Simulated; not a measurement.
The system is TaF3.

```
Ta F
1.0
     3.90120    0.00000    0.00000
     0.00000    3.90120    0.00000
     0.00000    0.00000    3.90120
Ta F
1 3
Direct
  0.00000 0.00000 0.00000
  0.00000 0.00000 0.50000
  0.00000 0.50000 0.00000
  0.50000 0.00000 0.00000
```

```yaml
Program: an electronic-structure code
Task: relaxation of cell and atoms
Functional: PBE
Potentials_or_basis: built-in PAW
Cutoff: "420 eV (not typed: the program's choice for these potentials)"
k_mesh: 7 × 7 × 7
Occupations: fermi-dirac, width 0.05 eV
Spin: no spin polarisation
```

At the start: volume 14.84 Å³/atom.

Task: Where does the relaxation end?

Result: It ends after 10 steps and the volume is 17.55 Å³/atom (+18.3 %); space group Pm-3m (No. 221, to 0.05 Å).

Step by step:
```
step  energy change (eV)  largest force (eV/Å)  volume (Å³)
   1              0.0000                0.0000        59.37
   2             -0.6465                0.0000        67.82
   3             -0.6504                0.0000        68.70
   4             -0.6501                0.0000        68.86
   5             -0.7367                0.0000        68.86
   6             -0.7414                0.0000        69.95
   7             -0.7408                0.0000        70.18
   8             -0.7454                0.0000        70.18
   9             -0.7453                0.0000        70.22
  10             -0.7454                0.0000        70.22
```

Final structure:
```
Ta F
1.0
     4.12554    0.00000    0.00000
     0.00000    4.12554    0.00000
     0.00000    0.00000    4.12554
Ta F
1 3
Direct
  0.00000 0.00000 0.00000
  0.00000 0.00000 0.50000
  0.00000 0.50000 0.00000
  0.50000 0.00000 0.00000
```

Caveat: the volume moved by over 15 %; the plane-wave basis is chosen anew once the cell has moved, so the energies of steps on either side of that aren't comparable; the pressure holds a Pulay correction of +0.5 GPa for the finite cutoff.

Time and hardware: a run of the PBE cell relaxation behind this (4 atoms in its input) took 18 s (wall time) on 2 threads of Arm Neoverse N1, with a peak memory of 0.33 GiB. Command: `dft run input.yaml --threads 2 --pin off --max-ram 5632MiB --backend cpu --events-out ev --progress --plain --runs-dir out`. The host was shared with other jobs. The program was a development build.
